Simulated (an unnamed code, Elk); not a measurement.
How settings move the results for AlPt

```
Al Pt
1.0
     3.09155    0.00000    0.00000
     0.00000    3.09155    0.00000
     0.00000    0.00000    3.09155
Al Pt
1 1
Direct
  0.00000 0.00000 0.00000
  0.50000 0.50000 0.50000
```

Atoms are numbered in the order listed.

Conventional cell: a = 3.092 Å, b = 3.092 Å, c = 3.092 Å, α = 90.00°, β = 90.00°, γ = 90.00°. Al (atom 1) is surrounded by 8 Pt at 2.68 Å. Pt (atom 2) is surrounded by 8 Al at 2.68 Å.

Structure from Materials Project entry mp-10903 (possibly hypothetical), not relaxed further.

Spin polarisation is left out, and whether a magnetic state lies lower isn't shown here.

No spin–orbit coupling, which matters for the heavy atoms here.

Sphere radii of the base run: Al 2.05, Pt 2.61 bohr.

Method: DFT, PBE, all-electron APW+lo, Dirac cores, scalar-relativistic bands in Elk 11.2.3 with local patches.

Sampling and basis: a Γ-centred 11×11×11 k mesh, Fermi–Dirac smearing of 0.0272 eV, R·Kmax = 8 on the mean sphere radius, lmax = 10, no spin polarisation; Elk's stock basis has no local orbital for empty d or f shells, so empty levels can lie too high; the unnamed code's LAPW agrees with Elk's plain run of this crystal in finding no gap (where the two part, Elk's levels and gaps are left out). One setting is then changed at a time.

```json
{"k mesh": "11×11×11 (base)", "free energy less the base's (meV/atom)": "0.0", "Al1 1s below the Fermi level (eV)": "1506.89", "charge in the sphere of Al1 (e)": "10.941", "loops": "18", "basis size at Γ": "195"}
{"k mesh": "3×3×3", "free energy less the base's (meV/atom)": "-18.8", "Al1 1s below the Fermi level (eV)": "1506.67", "charge in the sphere of Al1 (e)": "10.951", "loops": "18", "basis size at Γ": "195"}
{"k mesh": "6×6×6", "free energy less the base's (meV/atom)": "?", "Al1 1s below the Fermi level (eV)": "1506.82", "charge in the sphere of Al1 (e)": "10.943", "loops": "18", "basis size at Γ": "195"}
{"k mesh": "15×15×15", "free energy less the base's (meV/atom)": "?", "Al1 1s below the Fermi level (eV)": "1506.88", "charge in the sphere of Al1 (e)": "10.940", "loops": "17", "basis size at Γ": "195"}
```

Question: What belongs in the row "15×15×15", column "free energy less the base's (meV/atom)"?

Answer: -1.2.

Question: Give the missing entry: row "6×6×6", column "free energy less the base's (meV/atom)".

Answer: 6.5.

Wall-clock times with 2 atoms in the input: unnamed code, 12 s, on one thread of Arm Neoverse N1 or Intel Xeon 6975P-C (Granite Rapids), where recorded. The times give a sense of scale. Some hosts were shared, and the unnamed code was a development build.
